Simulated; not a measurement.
**TaC: stress in a strained cell**

Aim: deform TaC (equal xy, yz and zx engineering shear strains of +4 %) and compute stress, forces and field gradients with LAPW, PAW and all-electron datasets made for the crystal.

Computed with an electronic-structure code (DFT PBE, scalar-relativistic, unless a step's input says otherwise).

**1. Starting point**

Symmetry: Fm-3m, No. 225, cubic system. The conventional cell has a = 4.454 Å, b = 4.454 Å, c = 4.454 Å, α = 90.00°, β = 90.00°, γ = 90.00°. Ta (site symmetry m-3m) is surrounded by 6 C at 2.23 Å. C (site symmetry m-3m) is surrounded by 6 Ta at 2.23 Å.

As a file:

```cif
data_structure
_symmetry_space_group_name_H-M 'P 1'
_symmetry_Int_Tables_number 1
_cell_length_a 3.1495
_cell_length_b 3.1495
_cell_length_c 3.1495
_cell_angle_alpha 60.000
_cell_angle_beta 60.000
_cell_angle_gamma 60.000
_cell_volume 22.09
loop_
_atom_site_label
_atom_site_type_symbol
_atom_site_fract_x
_atom_site_fract_y
_atom_site_fract_z
_atom_site_occupancy
Ta1 Ta 0.00000 0.00000 0.00000 1
C1 C 0.50000 0.50000 0.50000 1
```

Atoms are numbered in the order of the input: Ta1, C2.

**2. The deformed structure**

Space group Fm-3m before, R-3m after.

**3. Full-potential LAPW**

The input, input.yaml:

```yaml
crystal:
  lattice:
    - [0.08908, 2.27154, 2.27154]
    - [2.27154, 0.08908, 2.27154]
    - [2.27154, 2.27154, 0.08908]
  atoms:
    - { symbol: Ta, position: [0.0, 0.0, 0.0] }
    - { symbol: C, position: [0.5, 0.5, 0.5] }
kpoints:
  mp_grid: { grid: [16, 16, 16] }
scf:
  occupations: { method: fermi_dirac, width: 0.05 }
hamiltonian:
  xc: pbe
  pseudopotentials: { kind: all_electron, lapw: { basis_error: 0.001 } }
output:
  forces: true
  stress: true
  eigenvalues: true
```

**4. PAW on the default files**

input.yaml: that of step 3 with these lines changed.

```diff
@@ -14,3 +14,3 @@
   xc: pbe
-  pseudopotentials: { kind: all_electron, lapw: { basis_error: 0.001 } }
+  pseudopotentials: { kind: paw }
 output:
@@ -19 +19,2 @@
   eigenvalues: true
+  efg: { contact_densities: true }
```

**5. Datasets made for this crystal**

input.yaml: that of step 4 with these lines changed.

```diff
@@ -14,3 +14,3 @@
   xc: pbe
-  pseudopotentials: { kind: paw }
+  pseudopotentials: { kind: all_electron, datasets: crystal }
 output:
```

(Steps that only read results are left out.)

Q: Predict the outcome of this session. Wanted: pressure; largest shear or deviatoric stress.

As calculated:

| quantity | value |
| --- | --- |
| pressure | LAPW 5.43, PAW 5.50, crystal datasets 5.43 GPa |
| largest shear or deviatoric stress (LAPW) | 7.69 GPa |

The largest part of the stress beyond the pressure is 7.69 GPa in size; the atoms are carried along and not relaxed. No run of the undeformed cell stands beside it, so the pressure holds what the given cell had before the change. PAW: stress within 0.06 GPa of LAPW. Crystal datasets: stress within 0.01 GPa of LAPW. Spin-orbit coupling is left out, though the cell holds Ta; in elements this heavy it can shift bands and gaps by tenths of an eV.

Cost: 3 timed runs behind this (inputs of 2 atoms) needed 6.8 to 96 s of wall time each, on one thread (processor not recorded). The program was a development build.
